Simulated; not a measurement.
The calculation used DFT PBE+D3(BJ), scalar-relativistic, plane waves, PAW. All cells share a 420 eV cutoff and Γ-centred k meshes spaced at most about 0.3 Å⁻¹ (2π included). No spin polarisation.

These are static total energies at zero pressure.

Compare these two cells of SiO₂, each relaxed at this level.

A.

```yaml
crystal:
  lattice:
    - [2.68655, 0.00000, 0.00000]
    - [-1.34327, 2.32662, 0.00000]
    - [0.00000, 0.00000, 4.60303]
  atoms:
    - { symbol: Si, position: [0.00000, 0.00000, 0.50000] }
    - { symbol: O, position: [0.33333, 0.66667, 0.69894] }
    - { symbol: O, position: [0.66667, 0.33333, 0.30106] }
```

B.

```yaml
crystal:
  lattice:
    - [2.82601, 0.00000, 0.00000]
    - [0.00000, 2.82601, 0.00000]
    - [0.00000, 0.00000, 4.21535]
  atoms:
    - { symbol: Si, position: [0.00000, 0.00000, 0.00000] }
    - { symbol: O, position: [0.00000, 0.50000, 0.20356] }
    - { symbol: O, position: [0.50000, 0.00000, 0.79644] }
```

Question: Which is lower in energy, and by how much?

Answer: B is lower, by 41 meV/atom. A has the cadmium iodide type, space group P-3m1 (No. 164), 9.6 Å³/atom and a gap of 6.15 eV on its mesh; B has space group P-4m2 (No. 115), 11.2 Å³/atom and a gap of 5.09 eV. Counting O atoms around Si (those within 1.25 times the shortest such distance or 1.15 times the sum of covalent radii), A has Si 6 and B has Si 4. Origin: A, invented; B, invented, then shaken at random and relaxed again. Shaken at random and relaxed again, A came back. The lowest form computed isn't among them: it has space group P3_221 (No. 154), 12.6 Å³/atom, is reached from a cell as deposited in COD and lies 230 meV/atom below the best shown. Checks on A: no imaginary mode on a 3×3×2 q mesh. Checks on B: no imaginary mode at Γ (other wave vectors untested).

Kohn–Sham gaps at this level usually fall short of measured ones. Some types were kept out of the candidates beforehand, so the set may lack a known form.

B is favoured over A by only 41 meV/atom, and both lie well above the P3_221 form, which is the quartz structure. Four-fold coordination suits silicon's small size and the directional, partly covalent Si–O bond, but B gains little from it. Its corner-sharing tetrahedra form flat square sheets, which force the Si–O–Si angles well below the open, easily bent angles of quartz. This strain probably accounts for much of B's excess energy. In A, octahedra share edges within layers, which lengthens the Si–O bonds and brings the silicon cations close together, so the denser packing doesn't pay at zero pressure.

Because A has the smaller volume, compression should favour it over B. That doesn't make it the expected high-pressure phase, since six-coordinate silica is known to adopt the rutile-type structure of stishovite, where the octahedra share fewer edges. The phonon result for A supports a local minimum, not ready synthesis or a high barrier to transformation.
